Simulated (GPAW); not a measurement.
# GaP (P6_3mc) in GPAW: further runs

Runs on GaP. Level: GLLB-SC. Tasks: single point, dielectric tensor, optical spectrum, energy-loss spectrum.

Program: GPAW 26.7.0. These are calculated values, not measurements. Logs are shortened: lines on timing, memory, paths and dates and some standing lists are left out, and cuts for length are marked. The log counts tension as positive stress, the text compression.

## 1. The undisturbed crystal

It takes space group P6_3mc (No. 186, hexagonal). Conventional cell: a = 3.842 Å, b = 3.842 Å, c = 6.333 Å, α = 90.00°, β = 90.00°, γ = 120.00°. Around Ga (site symmetry 3m) lie 4 P at 2.36 to 2.37 Å. P (site symmetry 3m) has 4 Ga at 2.36 to 2.37 Å as nearest neighbours.

Measurements of this composition are mostly on another form, of space group No. 216.

## 2. Single point, GLLB-SC (cell strained at random at fixed volume)

run.py reads:

```python
from ase.dft.bandgap import bandgap
from ase.io import read, write
from gpaw import GPAW, PW

atoms = read('POSCAR')

calc = GPAW(mode=PW(450),
            xc='GLLBSC',
            kpts={'size': (6, 7, 4), 'gamma': True},
            occupations={'name': 'fermi-dirac', 'width': 0.05},
            nbands=18,
            convergence={'density': 1e-05, 'energy': 1e-05},
            maxiter=80,
            txt='gpaw.txt')
atoms.calc = calc
energy = atoms.get_potential_energy()
calc.write('gs.gpw')
write('result.traj', atoms)
print('Fermi level:', round(calc.get_fermi_level(), 4), 'eV')
print(f'Gap: {bandgap(calc)[0]:.4f} eV, direct: {bandgap(calc, direct=True)[0]:.4f} eV')
```

POSCAR reads:

```
GaP
1.0
    3.8592500000      0.0230350000      0.0648280000
   -1.9096760000      3.3367630000     -0.0289780000
    0.1068660000      0.0065400000      6.2661700000
Ga P
2 2
Direct
    0.3333333333      0.6666666667      0.0000544900
    0.6666666667      0.3333333333      0.5000544900
    0.3333333333      0.6666666667      0.3739455100
    0.6666666667      0.3333333333      0.8739455100
```

Potentials or basis: the program's PAW data sets (release 1.2.1) made for this functional, pw.

Started as:

```sh
$ OMP_NUM_THREADS=1 python run.py
```

gpaw.txt:

```text
___ ___ ___ _ _ _
 |   |   |_  | | | |
 | | | | | . | | | |
 |__ |  _|___|_____|  26.7.0
 |___|_|

Input parameters:
  convergence: {density: 1e-05,
                energy: 1e-05}
  kpts: {gamma: True,
         size: (6, 7, 4)}
  maxiter: 80
  mode: {ecut: 450.00000000000006,
         name: pw}
  nbands: 18
  occupations: {name: fermi-dirac,
                width: 0.05}
  xc: GLLBSC

System changes: positions, numbers, cell, pbc, initial_charges, initial_magmoms

Initialize ...

species:
  Ga:
    name:    Gallium
    Z:       31.0
    valence: 3
    core:    28
    charge:  0.0  # [|e|]
    compensation charges:
      type: gauss
      rc: 0.37  # [Å]
      lmax: 2
    cutoffs:
      filter: 2.06  # [Å]
      core: 4.02  # [Å]
    projectors
    | kind |    occ | energy [eV] | rcut [Å] |
    |------|--------|-------------|----------|
    |   4s |  2.000 |      -9.380 |    1.164 |
    |   4p |  1.000 |      -3.146 |    1.164 |
    |    s |        |      17.831 |    1.164 |
    |    p |        |      24.065 |    1.164 |
    |    d |        |       0.000 |    1.164 |

    Using partial waves for Ga as LCAO basis

  P:
    name:    Phosphorus
    Z:       15.0
    valence: 5
    core:    10
    charge:  0.0  # [|e|]
    compensation charges:
      type: gauss
      rc: 0.30  # [Å]
      lmax: 2
    cutoffs:
      filter: 1.69  # [Å]
      core: 1.81  # [Å]
    projectors
    | kind |    occ | energy [eV] | rcut [Å] |
    |------|--------|-------------|----------|
    |   3s |  2.000 |     -16.108 |    0.953 |
    |   3p |  3.000 |      -7.835 |    0.953 |
    |    s |        |      11.103 |    0.953 |
    |    p |        |      19.376 |    0.953 |
    |    d |        |       0.000 |    0.953 |

    Using partial waves for P as LCAO basis

Reference energy: -124260.299632  # eV

Spin-paired calculation

Convergence criteria:
 Maximum [total energy] change in last 3 cyles: 1e-05 eV / valence electron
 Maximum integral of absolute [dens]ity change: 1e-05 electrons / valence electron
 Maximum integral of absolute [eigenst]ate change: 4e-08 eV^2 / valence electron
 Maximum number of scf [iter]ations: 80
 (Square brackets indicate name in SCF output, whereas a 'c' in
 the SCF output indicates the quantity has converged.)

Symmetries present (total): 1

  ( 1  0  0)
  ( 0  1  0)
  ( 0  0  1)

168 k-points: 6 x 7 x 4 Monkhorst-Pack grid + [1/12,0.000000,1/8]
86 k-points in the irreducible part of the Brillouin zone
       k-points in crystal coordinates                weights
   0:     0.00000000    0.00000000    0.00000000          1/168
   1:     0.00000000    0.00000000    0.25000000          2/168
   2:     0.00000000    0.00000000    0.50000000          1/168
   3:     0.00000000    0.14285714   -0.25000000          2/168
   4:     0.00000000    0.14285714    0.00000000          2/168
   5:     0.00000000    0.14285714    0.25000000          2/168
   6:     0.00000000    0.14285714    0.50000000          2/168
   7:     0.00000000    0.28571429   -0.25000000          2/168
   8:     0.00000000    0.28571429    0.00000000          2/168
   9:     0.00000000    0.28571429    0.25000000          2/168
          ...
  85:     0.50000000    0.42857143    0.50000000          2/168

Wave functions: Plane wave expansion
  Cutoff energy: 450.000 eV
  Number of coefficients (min, max): 1738, 1773
  Pulay-stress correction: 0.000000 eV/Ang^3 (de/decut=0.000000)
  Using FFTW library
  ScaLapack parameters: grid=1x1, blocksize=None
  Wavefunction extrapolation:
    Improved wavefunction reuse through dual PAW basis

Occupation numbers: Fermi-Dirac:
  width: 0.0500  # eV

Eigensolver
   Davidson(niter=2)

Densities:
  Coarse grid: 20*20*32 grid
  Fine grid: 40*40*64 grid
  Total Charge: 0.000000

Density mixing:
  Method: separate
  Backend: msr1
  Linear mixing parameter: 0.05
  old densities: 10
  Width of damping distribution: 1.1
  Damping of long wavelength oscillations: 20

Hamiltonian:
  XC and Coulomb potentials evaluated on a 40*40*64 grid
  Using the GLLBSC Exchange-Correlation functional
  External potential:
    NoExternalPotential

XC parameters: GLLBSC functional being used consists of
  -----------------------------------------------------------------------
  | Weight | Module     | Description                                   |
  -----------------------------------------------------------------------
  |  1.000 | SCREENING  | GGA_X_PBE_SOL with 2 nearest neighbor stencil |
  |  1.000 | RESPONSE   | eps=0.0500 eV                                 |
  |  1.000 | XC         | GGA_C_PBE_SOL with 2 nearest neighbor stencil |
  -----------------------------------------------------------------------

Number of atoms: 4
Number of atomic orbitals: 16
Number of bands in calculation: 18
Number of valence electrons: 16
Bands to converge: occupied

... initialized

Initializing position-dependent things.

Density initialized from atomic densities
Creating initial wave functions:
  16 bands from LCAO basis set
  2 bands from random numbers

            P

            Ga
        P

        Ga

Atomic positions and initial magnetic moments

Positions:
   0 Ga     0.013305    2.232187    0.002632    ( 0.0000,  0.0000,  0.0000)
   1 Ga     1.989713    1.130881    3.166986    ( 0.0000,  0.0000,  0.0000)
   2 P      0.053261    2.234633    2.345497    ( 0.0000,  0.0000,  0.0000)
   3 P      2.029670    1.133327    5.509850    ( 0.0000,  0.0000,  0.0000)

Unit cell:
           periodic     x           y           z      points  spacing
  1. axis:    yes    3.859250    0.023035    0.064828    20     0.1680
  2. axis:    yes   -1.909676    3.336763   -0.028978    20     0.1674
  3. axis:    yes    0.106866    0.006540    6.266170    32     0.1957

  Lengths:   3.859863   3.844696   6.267085
  Angles:   90.865206  88.060257 119.443975

Effective grid spacing dv^(1/3) = 0.1849

iter:   1   -18.993859
iter:   2   -19.644439   -1.28  -0.73
iter:   3   -19.072977   -1.49  -0.74
iter:   4   -19.282009   -2.02  -1.16
iter:   5   -19.359930   -2.62  -1.24
iter:   6   -19.354303   -3.33  -1.62
iter:   7   -19.330290   -3.43  -1.58
iter:   8   -19.317060   -3.88  -2.13
iter:   9   -19.298701   -4.94  -2.82
iter:  10   -19.298242   -5.48  -2.72
iter:  11   -19.298312   -6.55  -3.89
iter:  12   -19.298181c  -7.84c -3.93
iter:  13   -19.298236c  -8.21c -4.56
iter:  14   -19.298291c  -9.38c -4.74
iter:  15   -19.298277c -10.40c -5.46c

Converged after 15 iterations.

Dipole moment: (0.065583, 0.003998, 3.404048) |e|*Ang

Energy contributions relative to reference atoms: (reference = -124260.299632)

Kinetic:        +68.347104
Potential:      -60.196578
External:        +0.000000
XC:             -27.699017
Entropy (-ST):   -0.000000
Local:           +0.250215
SIC:             +0.000000
--------------------------
Free energy:    -19.298277
Extrapolated:   -19.298277

GLLBSC response reference energy: 4.39998 eV (from HOMO)

Showing only first 2 kpts
 Kpt  Band  Eigenvalues  Occupancy
  0     6      4.34590    2.00000
  0     7      4.40000    2.00000
  0     8      5.84467    0.00000
  0     9      6.61860    0.00000

  1     6      4.09833    2.00000
  1     7      4.14178    2.00000
  1     8      6.06090    0.00000
  1     9      7.31405    0.00000

Fermi level: 5.12832

Gap: 1.445 eV
Transition (v -> c):
  (s=0, k=0, n=7, [0.00, 0.00, 0.00]) -> (s=0, k=0, n=8, [0.00, 0.00, 0.00])
No difference between direct/indirect transitions
Writing to gs.gpw (mode='')
```

Wall time 47 s (1 thread of Arm Neoverse V1, shared host); peak memory 0.22 GiB.

What came out:

```
Band gap on the k mesh, Kohn-Sham part alone : 1.44 eV, direct
```

Levels at points of the mesh, in eV from the valence-band top:
| k point | band 6 | band 7 | band 8 | band 9 | band 10 | band 11 |
| --- | --- | --- | --- | --- | --- | --- |
| (0.00, 0.00, 0.00) | -0.22 | -0.05 | 0.00 | 1.44 | 2.22 | 3.71 |
| (0.00, 0.00, 0.50) | -0.83 | -0.71 | -0.67 | 2.27 | 2.28 | 4.40 |
| (0.50, 0.00, 0.00) | -2.71 | -2.45 | -1.13 | 1.67 | 3.16 | 4.00 |
| (0.50, 0.00, 0.50) | -2.09 | -2.03 | -1.98 | 1.88 | 2.00 | 3.12 |

Caveat: a model potential gives levels but no total energy; an odd mesh through Γ misses points on the zone boundary, where band edges often lie.

## 3. Dielectric tensor, GLLB-SC (cell strained at random at fixed volume)

run.py reads:

```python
import numpy as np
from ase.dft.bandgap import bandgap
from ase.io import read, write
from gpaw import GPAW, PW
from gpaw.response.df import DielectricFunction

atoms = read('POSCAR')

calc = GPAW(mode=PW(450),
            xc='GLLBSC',
            kpts={'size': (6, 7, 4), 'gamma': True},
            occupations={'name': 'fermi-dirac', 'width': 0.001},
            nbands=18,
            convergence={'density': 1e-06},
            maxiter=150,
            txt='gpaw.txt')
atoms.calc = calc
energy = atoms.get_potential_energy()
calc.write('gs.gpw')
write('result.traj', atoms)
print('Fermi level:', round(calc.get_fermi_level(), 4), 'eV')
print(f'Gap: {bandgap(calc)[0]:.4f} eV, direct: {bandgap(calc, direct=True)[0]:.4f} eV')

for size in [(6, 6, 4), (9, 9, 5)]:
    name = 'x'.join(str(n) for n in size)
    dense = calc.fixed_density(kpts={'size': size, 'gamma': True},
                               nbands=62, convergence={'bands': 56},
                               update_fermi_level=True, txt=f'dense-{name}.txt')
    dense.write(f'{name}.gpw', mode='all')
    df = DielectricFunction(f'{name}.gpw', frequencies=np.array([0.0]), hilbert=False, eta=0.001,
                            ecut=60, nbands=56, intraband=False, txt=f'df-{name}.txt')
    for xc in ['RPA', 'ALDA', 'Bootstrap']:
        for direction in ['x', 'y', 'z', [0, 1, 1], [1, 0, 1], [1, 1, 0]]:
            e0, e = df.get_macroscopic_dielectric_constant(xc=xc, direction=direction)
            print(f'{name} {xc} {direction}: {e0:.4f} without, {e:.4f} with local fields')
```

POSCAR is that of step 2.

Potentials or basis: the program's PAW data sets (release 1.2.1) made for this functional, pw.

Started as:

```sh
$ OMP_NUM_THREADS=1 python run.py
```

gpaw.txt:

```text
___ ___ ___ _ _ _
 |   |   |_  | | | |
 | | | | | . | | | |
 |__ |  _|___|_____|  26.7.0
 |___|_|

Input parameters:
  convergence: {density: 1e-06}
  kpts: {gamma: True,
         size: (6, 7, 4)}
  maxiter: 150
  mode: {ecut: 450.00000000000006,
         name: pw}
  nbands: 18
  occupations: {name: fermi-dirac,
                width: 0.001}
  xc: GLLBSC

System changes: positions, numbers, cell, pbc, initial_charges, initial_magmoms

Initialize ...

species:
  Ga:
    name:    Gallium
    Z:       31.0
    valence: 3
    core:    28
    charge:  0.0  # [|e|]
    compensation charges:
      type: gauss
      rc: 0.37  # [Å]
      lmax: 2
    cutoffs:
      filter: 2.06  # [Å]
      core: 4.02  # [Å]
    projectors
    | kind |    occ | energy [eV] | rcut [Å] |
    |------|--------|-------------|----------|
    |   4s |  2.000 |      -9.380 |    1.164 |
    |   4p |  1.000 |      -3.146 |    1.164 |
    |    s |        |      17.831 |    1.164 |
    |    p |        |      24.065 |    1.164 |
    |    d |        |       0.000 |    1.164 |

    Using partial waves for Ga as LCAO basis

  P:
    name:    Phosphorus
    Z:       15.0
    valence: 5
    core:    10
    charge:  0.0  # [|e|]
    compensation charges:
      type: gauss
      rc: 0.30  # [Å]
      lmax: 2
    cutoffs:
      filter: 1.69  # [Å]
      core: 1.81  # [Å]
    projectors
    | kind |    occ | energy [eV] | rcut [Å] |
    |------|--------|-------------|----------|
    |   3s |  2.000 |     -16.108 |    0.953 |
    |   3p |  3.000 |      -7.835 |    0.953 |
[... 82 lines left out ...]

Number of atoms: 4
Number of atomic orbitals: 16
Number of bands in calculation: 18
Number of valence electrons: 16
Bands to converge: occupied

... initialized

Initializing position-dependent things.

Density initialized from atomic densities
Creating initial wave functions:
  16 bands from LCAO basis set
  2 bands from random numbers

            P

            Ga
        P

        Ga

Atomic positions and initial magnetic moments

Positions:
   0 Ga     0.013305    2.232187    0.002632    ( 0.0000,  0.0000,  0.0000)
   1 Ga     1.989713    1.130881    3.166986    ( 0.0000,  0.0000,  0.0000)
   2 P      0.053261    2.234633    2.345497    ( 0.0000,  0.0000,  0.0000)
   3 P      2.029670    1.133327    5.509850    ( 0.0000,  0.0000,  0.0000)

Unit cell:
           periodic     x           y           z      points  spacing
  1. axis:    yes    3.859250    0.023035    0.064828    20     0.1680
  2. axis:    yes   -1.909676    3.336763   -0.028978    20     0.1674
  3. axis:    yes    0.106866    0.006540    6.266170    32     0.1957

  Lengths:   3.859863   3.844696   6.267085
  Angles:   90.865206  88.060257 119.443975

Effective grid spacing dv^(1/3) = 0.1849

iter:   1   -18.993859
iter:   2   -19.644439   -1.28  -0.73
iter:   3   -19.072977   -1.49  -0.74
iter:   4   -19.282009   -2.02  -1.16
iter:   5   -19.359930   -2.62  -1.24
iter:   6   -19.354303   -3.33  -1.62
iter:   7   -19.330290   -3.43  -1.58
iter:   8   -19.317060   -3.88  -2.13
iter:   9   -19.298701   -4.94  -2.82
iter:  10   -19.298242   -5.48  -2.72
iter:  11   -19.298312c  -6.55  -3.89
iter:  12   -19.298181c  -7.84c -3.93
iter:  13   -19.298236c  -8.21c -4.56
iter:  14   -19.298291c  -9.38c -4.74
iter:  15   -19.298277c -10.40c -5.46
iter:  16   -19.298283c -10.76c -5.47
iter:  17   -19.298284c -12.01c -6.24c

Converged after 17 iterations.

Dipole moment: (0.065581, 0.003999, 3.404046) |e|*Ang

Energy contributions relative to reference atoms: (reference = -124260.299632)

Kinetic:        +68.346186
Potential:      -60.195739
External:        +0.000000
XC:             -27.698938
Entropy (-ST):   -0.000000
Local:           +0.250207
SIC:             +0.000000
--------------------------
Free energy:    -19.298284
Extrapolated:   -19.298284

GLLBSC response reference energy: 4.40001 eV (from HOMO)

Showing only first 2 kpts
 Kpt  Band  Eigenvalues  Occupancy
  0     6      4.34591    2.00000
  0     7      4.40001    2.00000
  0     8      5.84467    0.00000
  0     9      6.61860    0.00000

  1     6      4.09834    2.00000
  1     7      4.14178    2.00000
  1     8      6.06090    0.00000
  1     9      7.31405    0.00000

Fermi level: 5.75510

Gap: 1.445 eV
Transition (v -> c):
  (s=0, k=0, n=7, [0.00, 0.00, 0.00]) -> (s=0, k=0, n=8, [0.00, 0.00, 0.00])
No difference between direct/indirect transitions
Writing to gs.gpw (mode='')
```

Wall time 12 min (1 thread of Arm Neoverse V1, shared host); peak memory 1.4 GiB.

What came out:

```
Band gap on the k mesh, Kohn-Sham part alone : 1.44 eV, direct
Electronic dielectric tensor (diagonal)      : 8.66, 8.68, 8.74
```

Electronic dielectric tensor:
```
8.66 0.05 0.14
0.05 8.68 0.01
0.14 0.01 8.74
```

Caveat: the dielectric constant isn't converged in the k mesh; a model potential gives levels but no total energy; the long-wavelength limit can be off by a per cent or two; response on these states lacks terms of the Hamiltonian; an odd mesh through Γ misses points on the zone boundary, where band edges often lie.

(Part 1 of 2 ends here.)
